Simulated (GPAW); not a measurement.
Runs of GPAW 26.7.0 on ScS. It takes space group Fm-3m (No. 225, cubic). Conventional cell: a = 5.166 Å, b = 5.166 Å, c = 5.166 Å, α = 90.00°, β = 90.00°, γ = 90.00°. Sc (site symmetry m-3m) has 6 S at 2.58 Å as nearest neighbours. Around S (site symmetry m-3m) lie 6 Sc at 2.58 Å. 

| task | level | potentials or basis | cell | smearing | optimizer | fmax | max steps | convergence | target pressure | gap on the mesh (eV) | pressure (GPa) | relaxed volume (Å³/atom) |
| --- | --- | --- | --- | --- | --- | --- | --- | --- | --- | --- | --- | --- |
| relaxation of cell and atoms | PBEsol+D3(BJ) | PAW data sets generated in the run's folder for this functional, pw | relaxed | fermi-dirac 0.05 eV | LBFGS | 0.02 eV/Å | 40 | density=1e-05 forces=0.0001 | - | none | 0.0 | 16.44 |
| single point | PBE | GPAW PAW data sets (gpaw-data 1.2.1), pw | as given | gaussian 0.028 eV | - | - | - | - | - | none | 2.8 | - |
| single point | PBE | GPAW PAW data sets (gpaw-data 1.2.1), pw | as given | gaussian 0.025 eV | - | - | - | - | - | none | 2.8 | - |
| single point | PBE | GPAW PAW data sets (gpaw-data 1.2.1), pw | as given | gaussian 0.024 eV | - | - | - | - | - | none | 2.8 | - |
| single point | PBE | GPAW PAW data sets (gpaw-data 1.2.1), pw | as given | gaussian 0.023 eV | - | - | - | - | - | none | 2.8 | - |
| single point | PBE | GPAW PAW data sets (gpaw-data 1.2.1), pw | as given | gaussian 0.019 eV | - | - | - | - | - | none | 2.8 | - |
| relaxation of cell and atoms | PBE+D4 | GPAW PAW data sets (gpaw-data 1.2.1), pw | relaxed to 1 GPa | fermi-dirac 0.05 eV | LBFGS | 0.02 eV/Å | 40 | density=1e-05 forces=0.0001 | 1 GPa | none | 1.0 | - |
| single point | PBE | GPAW PAW data sets (gpaw-data 1.2.1), pw | as given | gaussian 0.02 eV | - | - | - | - | - | none | 2.8 | - |
| single point | PBE | GPAW PAW data sets (gpaw-data 1.2.1), pw | as given | gaussian 0.026 eV | - | - | - | - | - | none | 2.8 | - |
| band structure | r2SCAN | GPAW PAW data sets (gpaw-data 1.2.1), pw | as given | fermi-dirac 0.05 eV | - | - | - | - | - | - | (a) | - |
| single point | PBE | GPAW PAW data sets (gpaw-data 1.2.1), pw | as given | gaussian 0.017 eV | - | - | - | - | - | none | 2.8 | - |
| relaxation of cell and atoms | RPBE+D3(BJ) | the program's PAW data sets (release 1.2.1) made for this functional, pw | relaxed | fermi-dirac 0.05 eV | BFGS | 0.01 eV/Å | 60 | density=1e-05 forces=0.0001 | - | none | 0.0 | 14.55 |

Alike in all rows: no spin polarisation; k mesh 9 × 9 × 9; cutoff (eV) 600.

Task: Estimate the missing entries.

Result: (a) 2.9.

Caveats: the real-space grid changes only in steps as the cell moves (some runs); pairwise dispersion overbinds metals, which lowers pressure and volume (some runs); the PAW data sets were made with another functional, which shifts forces and pressure a little (some runs); the volume moved by over 15 % at a fixed basis, so the end points are rough (some runs); the volume moved by -16 % from the deposited cell, more than functionals usually miss (some runs).

A gap of «none» marks a metal or a gap under the smearing width.

Wall times with 2 atoms in the input: PBE single point (8 runs), 13 s each; RPBE+D3(BJ) cell relaxation, 51 s; PBEsol+D3(BJ) cell relaxation, 52 s; PBE+D4 cell relaxation, 72 s; r2SCAN band structure, 2.5 min. They ran on one thread of Arm Neoverse V2. The times give a sense of scale, and aren't a controlled comparison. The hosts were shared with other jobs, which can slow a run.
